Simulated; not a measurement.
## H in NiPt

These are results of DFT r2SCAN, scalar-relativistic, plane waves, PAW, not measurements.

Settings: cutoff 500 eV, Γ-centred mesh 14×14×10 on the computed 2-atom cell, Gaussian smearing of 0.10 eV; collinear spin from starting moments 1.1 0.45 μB for the host; each changed cell takes a mesh and smearing chosen by its own gap and starts from the host's moments or customary ones, or runs without spin. Cells and atoms are relaxed to the nearest stationary point that keeps the symmetry of their start (forces under 0.02 to 0.04 eV/Å, stress under 0.1 to 0.2 GPa); energies are at zero smearing, without zero-point or thermal terms.

Relaxed host (gap on the mesh 0 eV):

```
Ni Pt
1.0
     2.70684    0.00000    0.00000
     0.00000    2.70684    0.00000
     0.00000    0.00000    3.58049
Ni Pt
1 1
Cartesian
  1.3534 1.3534 1.7902
  0.0000 0.0000 0.0000
```

Cases: (1) 1 H in a 1×1×1 repeat of the cell, at (0.500 0.500 0.000) in fractions of that repeat, 1.79 Å from the nearest atom of the relaxed host; (2) 1 H in a 1×1×1 repeat of the cell, at (0.000 0.000 0.500) in fractions of that repeat, 1.79 Å from the nearest atom of the relaxed host.

Task: Give the energy per H taken from half an H2 molecule (negative: uptake is favourable), the swelling and the final surroundings.

Result:
| case | formula | energy per H (eV) | ΔV (%) | principal strains (%) | nearest host atoms of the first H | gap (eV) | moment (μB/cell) |
| --- | --- | --- | --- | --- | --- | --- | --- |
| 1 | NiHPt | 0.63 | +10.1 | +4.7 +4.7 +0.4 | 6 (NiPt) from 1.80 Å | 0 | 0.7 |
| 2 | NiHPt | 0.35 | +8.7 | +3.8 +2.3 +2.3 | 6 (NiPt) from 1.86 Å | 0 | 0.7 |

Each ion keeps what symmetry its start has, so a lower place off a symmetric site can be missed, above all for H.

Relaxed structure of case 2, the lowest per ion:

```
Ni Pt H
1.0
     2.76963    0.00000    0.00000
     0.00000    2.76963    0.00000
     0.00000    0.00000    3.71807
Ni Pt H
1 1 1
Direct
  0.50000 0.50000 0.50000
  0.00000 0.00000 0.00000
  0.00000 0.00000 0.50000
```

The state reached may not be the lowest one. Spin-orbit coupling is left out.

Cost: 3 runs of about 8 core-minutes in all, on Arm Neoverse V2 (shared hosts).